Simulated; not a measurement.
# What DFT gives for ZrGeS

```yaml
crystal:
  lattice:
    - [3.66616, 0.00000, 0.00000]
    - [0.00000, 3.66616, 0.00000]
    - [0.00000, 0.00000, 8.12445]
  atoms:
    - { symbol: Ge, position: [0.00000, 0.00000, 0.00000] }
    - { symbol: Ge, position: [0.50000, 0.50000, 0.00000] }
    - { symbol: Zr, position: [0.00000, 0.50000, 0.27700] }
    - { symbol: Zr, position: [0.50000, 0.00000, 0.72300] }
    - { symbol: S, position: [0.00000, 0.50000, 0.62200] }
    - { symbol: S, position: [0.50000, 0.00000, 0.37800] }
```

Method: PBE, no spin polarisation; PAW, plane waves to 420 eV, 9×9×4 Γ-centred mesh, fermi-dirac occupations (width 0.1 eV), atoms fixed.

(1) Is the cell too large or too small?

(2) What do density and ELF say about some of the short contacts?

(3) Where is the largest force?

(4) Metal or insulator?

(5) Is it stable against the elements?

Origin: a database entry at a rescaled volume.

Results:

(1) The pressure is -1.6 GPa (compression positive), so with the atoms held at these fractions the cell would first shrink.

(2) Ge–Ge at 2.59 Å: least valence density 0.36 e/Å³ and ELF 0.55 there. Zr–S at 2.72 Å: least valence density 0.30 e/Å³ and ELF 0.22 there. Ge–Zr at 2.90 Å: least valence density 0.26 e/Å³ and ELF 0.33 there. Both are smooth PAW fields, read partly inside the augmentation spheres.

(3) The largest is on Zr3 (and as large on other atoms): 0.11 eV/Å, components (0.00, 0.00, -0.11). It makes 108° with the line to a nearest neighbour, S6 at 2.72 Å.

(4) It is a metal, with about 0.51 states/eV a cell as the mean within 0.25 eV of the Fermi level, mostly Zr d (64 %) and Ge p (16 %).

(5) -1.16 eV an atom against the elements' usual phases (free molecules for gases, crystals otherwise, with no correction for O₂ or N₂), so it is bound against them; other compounds may still compete. Relaxing would lower it.

Run time: the run behind this (6 atoms in its input) took 78 s of wall time on one thread (processor not recorded). The program was a development build.
